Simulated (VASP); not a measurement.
The system is TaAgO3.

```xyz
10
Lattice="2.7878 1.6096 4.6444 -2.7878 1.6096 4.6444 0.0000 -3.2191 4.6444" Properties=species:S:1:pos:R:3 pbc="T T T"
Ta    0.0000    0.0000    0.0000
Ta    0.0000    0.0000    6.9667
Ag    0.0000    0.0000   10.4500
Ag    0.0000    0.0000    3.4833
O     1.5515   -0.5318    8.1278
O    -1.2363   -1.0777    8.1278
O    -0.3152    1.6096    8.1278
O     1.2363    1.0777    5.8056
O    -1.5515    0.5318    5.8056
O     0.3152   -1.6096    5.8056
```

Measurements of this composition are mostly on another form, of space group No. 161.

- Program: VASP 6.6.1
- Task: single point
- Functional: PBE
- Potentials or basis: VASP PAW PBE potentials, release 64 (Ta_pv, Ag, O)
- Cutoff: 520 eV
- k mesh: 6 × 6 × 6
- Occupations: fermi-dirac, width 0.05 eV
- Spin: no spin polarisation

On this cell: pressure -0.6 GPa; largest force 0.012 eV/Å; band gap on the k mesh 1.91 eV, indirect (least direct gap 1.99 eV).

The same run follows on a disturbed copy (atoms moved at random, drawn with an rms of 0.05 Å):

```xyz
10
Lattice="2.7878 1.6096 4.6444 -2.7878 1.6096 4.6444 0.0000 -3.2191 4.6444" Properties=species:S:1:pos:R:3 pbc="T T T"
Ta   -0.0013   -0.0021   -0.0307
Ta   -0.0217   -0.0560    6.9475
Ag    0.0434   -0.0327   10.4036
Ag    0.0068    0.0339    3.4925
O     1.5314   -0.4991    8.1797
O    -1.2434   -1.0049    8.1586
O    -0.3105    1.6251    8.1079
O     1.2332    1.1477    5.7966
O    -1.5423    0.5358    5.7701
O     0.3044   -1.5955    5.8070
```

Q: What does the disturbed cell give?

A: The energy moves by +8.9 meV/atom; pressure -0.1 GPa; largest force 1.183 eV/Å; band gap on the k mesh 1.84 eV, direct.

Forces on the atoms (eV/Å):
```
Ta  -0.799 -0.752  0.175
Ta   0.574  1.022 -0.158
Ag  -0.159  0.173  0.091
Ag   0.001 -0.096 -0.043
O   -0.070  0.115 -0.584
O    0.107 -0.122 -0.227
O   -0.008  0.254  0.056
O   -0.036 -0.596  0.306
O    0.103 -0.061  0.214
O    0.288  0.063  0.171
```

Stress tensor (GPa, compression positive):
```
-0.41 -0.21 -0.62
-0.21  0.11  0.12
-0.62  0.12 -0.10
```

Caveats: spin-orbit coupling is left out, which moves the levels of the heavy elements.

A k mesh can miss the band edges.

Run times: of two timed runs behind this (PBE single point; inputs of 10 atoms), the shorter took 2.1 min of wall time and the longer 7.2 min, on one MPI rank of Intel Xeon 6975P-C (Granite Rapids). Launch command: `mpirun -np 1 vasp_std > vasp.out`. The hosts were shared with other jobs, which can slow a run.
